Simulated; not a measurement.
LaH3

Method: r²SCAN, scalar-relativistic; no spin polarisation; PAW, 500 eV, 12×12×12 k-mesh, Gaussian smearing of 0.05 eV; PAW files: the program's generated set soft_2.

```
H La
1.0
    -1.96362    1.96362    2.80153
     1.96362   -1.96362    2.80153
     1.96362    1.96362   -2.80153
H La
3 1
Direct
  0.75000 0.25000 0.50000
  0.25000 0.75000 0.50000
  0.50000 0.50000 0.00000
  0.00000 0.00000 0.00000
```

The chain of runs began from a structure of the Materials Project database, expanded in volume; all values here are this work's own. Such entries can be computed or ordered models and not known phases.

The cell above was scaled in volume, and shape and atoms were relaxed at each volume within its symmetry. Energies are counted from the cell above.

The cell is relaxed to zero pressure at this level.

```tsv
V (Å³/atom)	ΔE (meV/atom)	P from the stress (GPa)
10.370	4.94	3.68
10.586	1.26	1.80
10.802	0.00	0.09
11.018	0.94	-1.46
11.234	3.88	-2.88
11.558	11.66	-4.76
```

Task: Do the energies and the pressures agree? Compare −ΔE/ΔV between neighbouring points (1 meV/Å³ = 0.1602 GPa) with the mean of their pressures.

Result: 
| interval (Å³/atom) | −ΔE/ΔV (GPa) | mean P (GPa) |
| --- | --- | --- |
| 10.37 to 10.59 | 2.7 | 2.7 |
| 10.59 to 10.80 | 0.9 | 0.9 |
| 10.80 to 11.02 | -0.7 | -0.7 |
| 11.02 to 11.23 | -2.2 | -2.2 |
| 11.23 to 11.56 | -3.8 | -3.8 |
They differ by 0.02 GPa at most.

Task: What do the two routes give for V0, B0 and B0′?

Result: A third-order Birch–Murnaghan fit of the energies: V0 = 10.81 Å³/atom, B0 = 81 GPa, B0′ = 3.8. A polynomial of P in ln V, with B = −dP/d ln V at P = 0: V0 = 10.81 Å³/atom, B0 = 81 GPa, B0′ = 3.8.

B0·V0 = 81.1 GPa × 10.81 Å³ = 5.48 eV/atom sets the scale: near the minimum ΔE ≈ ½ B0 V0 x², with x = V/V0 − 1, and a pressure of 0.8 GPa squeezes the volume by about 1 %. At the ends of the curve: x = −4.1 % predicts 4.6 meV/atom and the run gives 4.9; x = +6.9 % predicts 13.0 meV/atom and the run gives 11.7. The curve is steeper than the parabola on the compressed side and flatter on the expanded side: the bulk modulus rises with pressure.

Scalar-relativistic only: spin–orbit splittings of the heavy atoms' levels are missing.

Wall times with 4 atoms in the input, where recorded: r2SCAN fixed-volume relaxation (5 runs), 5.9 to 6.5 s each; r2SCAN single point, 15 s. They ran on 4 threads of Arm Neoverse V2. Launch command: `dft run input.yaml --threads 4 --pin off --max-ram 7168MiB --backend cpu --events-out ev --progress --plain --runs-dir out`. Each time covers all that its run computed. The hosts were shared, and the program was a development build.
